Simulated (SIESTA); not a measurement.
**BaO under changes of volume**

One of the cells (21.213 Å³/atom); the others are scaled copies at fixed shape and fractional positions:

```xyz
2
Lattice="0.0000 2.7682 2.7682 2.7682 0.0000 2.7682 2.7682 2.7682 0.0000" Properties=species:S:1:pos:R:3 pbc="T T T"
Ba    0.0000    0.0000    0.0000
O     2.7682    2.7682    2.7682
```

```yaml
Program: SIESTA 5.4.2
Functional: PBEsol
Potentials_or_basis: PseudoDojo 0.4 standard (PBEsol files)
Basis: DZP (energy shift 0.003 Ry; two zetas on semicore shells; d shell added on Ba)
Grid_cutoff: 800 Ry
Energy_shift: 0.003 Ry
k_mesh: 8 × 8 × 8
Occupations: fermi-dirac, width 0.05 eV
Spin: no spin polarisation
```

```tsv
volume (Å³/atom)	energy over the lowest point (meV/atom)	pressure (GPa)	gap on the mesh (eV)
19.549	25.85	6.7	1.52
19.965	11.47	4.4	1.61
20.381	2.77	2.3	1.69
21.213	0.00	-1.1	1.85
21.629	?	?	?
22.045	13.50	-3.9	1.97
```

**Question.** What does the run at 21.629 Å³/atom give?

**Answer.** Energy over the lowest point 4.97 meV/atom; pressure -2.6 GPa; gap on the mesh 1.91 eV.

Worked out: A Birch-Murnaghan fit of order 3 (a polynomial in V^(-2/3)) to the other rows has its minimum at 20.92 Å³/atom with B0 = V·E''(V) = 85 GPa and B' = 4.6. It gives 4.94 meV/atom at 21.629 Å³/atom, against the run's 4.97, and -dE/dV = -2.6 GPa, against -2.6. A parabola through the other rows of the gap, of slope 3.29 eV per unit of ln V (its deformation potential) there, gives 1.91 eV, against the run's 1.91.

Energies are extrapolated to zero smearing.

Caveats: this set's barium file shifts pressures by up to 1 GPa against other sets; spin-orbit coupling is left out, which moves the levels of the heavy elements; the basis of atomic orbitals isn't converged, which shifts pressures, moduli and gaps.

A mesh can miss the band edges.

Timing: 6 timed runs behind this (PBEsol single point; inputs of 2 atoms) took 38 to 46 s of wall time each (median 41 s), on one thread of Arm Neoverse V1. Launch command of the longest: `siesta BaO.fdf > BaO.out 2>&1`. The hosts were shared with other jobs, which can slow a run.
